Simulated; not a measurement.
Input and command of a calculation (plane waves; scalar-relativistic PAW potentials unless the input names others):

```yaml
crystal:
  lattice:
    - [4.0914379709, 0.0, 0.0]
    - [-2.0457189855, 3.5432892208, 0.0]
    - [0.0, 0.0, 20.3383849246]
  atoms:
    - { symbol: Al, position: [0.0, 0.0, 0.0094440124] }
    - { symbol: Al, position: [0.6666666667, 0.3333333333, 0.0897456963] }
    - { symbol: Al, position: [0.3333333333, 0.6666666667, 0.1693601398] }
    - { symbol: Ni, position: [0.3333333333, 0.6666666667, 0.0430871916] }
    - { symbol: Ni, position: [0.0, 0.0, 0.1285835396] }
    - { symbol: Ni, position: [0.6666666667, 0.3333333333, 0.2112487771] }
    - { symbol: Al, position: [1.0, 1.0, 0.2521926032] }
    - { symbol: Al, position: [0.6666666667, 0.3333333333, 0.3342377203] }
    - { symbol: Al, position: [0.3333333333, 0.6666666667, 0.4152931217] }
    - { symbol: Ni, position: [0.3333333333, 0.6666666667, 0.2928993489] }
    - { symbol: Ni, position: [0.0, 0.0, 0.3749057737] }
    - { symbol: Ni, position: [0.6666666667, 0.3333333333, 0.4550012593] }
    - { symbol: Ni, position: [1.0, 1.0, 0.503332074] }
    - { symbol: Ni, position: [0.6666666667, 0.3333333333, 0.5834275597] }
    - { symbol: Ni, position: [0.3333333333, 0.6666666667, 0.6654339844] }
    - { symbol: Al, position: [0.3333333333, 0.6666666667, 0.5430402116] }
    - { symbol: Al, position: [0.0, 0.0, 0.6240956131] }
    - { symbol: Al, position: [0.6666666667, 0.3333333333, 0.7061407302] }
    - { symbol: Ni, position: [1.0, 1.0, 0.7470845562] }
    - { symbol: Ni, position: [0.6666666667, 0.3333333333, 0.8297497938] }
    - { symbol: Ni, position: [0.3333333333, 0.6666666667, 0.9152461417] }
    - { symbol: Al, position: [0.3333333333, 0.6666666667, 0.7889731936] }
    - { symbol: Al, position: [0.0, 0.0, 0.8685876371] }
    - { symbol: Al, position: [0.6666666667, 0.3333333333, 0.9488893209] }
basis:
  ecutwfc: 420
kpoints:
  mp_grid: { grid: [21, 21, 4] }
hamiltonian:
  xc: pbe
scf:
  occupations: { method: gaussian, width: 0.1 }
  mixing_beta: 0.3
  max_iter: 80
output:
  forces: true
  eigenvalues: true
  stress: true
```

```bash
dft run input.yaml --threads 4 --pin off --max-ram 12288MiB --backend cpu --events-out ev --progress --plain --runs-dir out
```

**Question.** What is wrong with this input?

**Answer.** The program refuses it, because of a keyword of another program (scf.mixing_beta: not typed → 0.3). Without that key it is accepted.

Abridged log:
```
Error: YAML parse error: error: line 39 column 3: unknown field `mixing_beta`, expected one of max_iter, algorithm, n_extra_bands, self_checks, convergence, lower_state_search, omitted_lower_state_checks, lower_solution_reach, mixing, occupations, eigensolver, initial_density, exx
  --> <input>:39:3
   |
37 | scf:
38 |   occupations: { method: gaussian, width: 0.1 }
39 |   mixing_beta: 0.3
   |   ^ unknown field `mixing_beta`, expected one of max_iter, algorithm, n_extra_bands, self_checks, convergence, lower_state_search, omitted_lower_state_checks, lower_solution_reach, mixing, occupations, eigensolver, initial_density, exx
40 |   max_iter: 80
41 | output:
   |
```